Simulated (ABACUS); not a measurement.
Crystal: Pb.

```
CELL_PARAMETERS angstrom
0.00000 2.47502 2.47502
2.47502 0.00000 2.47502
2.47502 2.47502 0.00000
ATOMIC_POSITIONS crystal
Pb 0.00000 0.00000 0.00000
```

Program: ABACUS 3.10.1. Alike in all runs: task single point; no spin polarisation; cell as given; smearing fermi-dirac 0.05 eV.

Problem. Order these runs on this cell by their pressure, lowest first.
A. level rPW86PBE; potentials or basis SG15 ONCV 1.2 PBE, plane waves; k mesh 7 × 7 × 7; cutoff (eV) 857; SCF threshold on the density 1e-08; eigensolver dav; mesh quality not flagged
B. level PBE; potentials or basis SG15 ONCV 1.2 PBE, TZDP LCAO (the cutoffs set its grid); k mesh 8 × 8 × 8; cutoff (eV) 1361; orbital files Pb Pb_confined-atom_8au_3s3p3d1f.orb; SCF threshold on the density 1e-07; eigensolver genelpa; mesh quality not flagged
C. level TASK; potentials or basis SG15 ONCV 1.2 PBE, plane waves; k mesh 6 × 6 × 6; cutoff (eV) 993; SCF threshold on the density 1e-08; eigensolver dav; mesh quality coarse

Solution. B (3.0 GPa), A (5.6 GPa), C (211.7 GPa).

Caveats: some runs use coarse meshes; the potentials were made for another functional, which shifts forces and pressure (some runs); the atomic orbitals were generated for these runs and aren't a published set (some runs); the basis of atomic orbitals isn't converged, which shifts pressures, moduli and gaps (some runs); the pressure on the cell as given is tens of GPa (some runs).

Wall time of the runs: rPW86PBE band structure, 3.8 s on 4 MPI ranks of AMD EPYC 9R14 (Zen 4); PBE band structure, 9.3 s on 4 MPI ranks of Intel Xeon Platinum 8259CL (Skylake/Cascade Lake); TASK band structure, 12 s on 4 MPI ranks of Intel Xeon Platinum 8488C (Sapphire Rapids). This isn't a like-for-like benchmark. The hosts were shared with other jobs, which can slow a run.
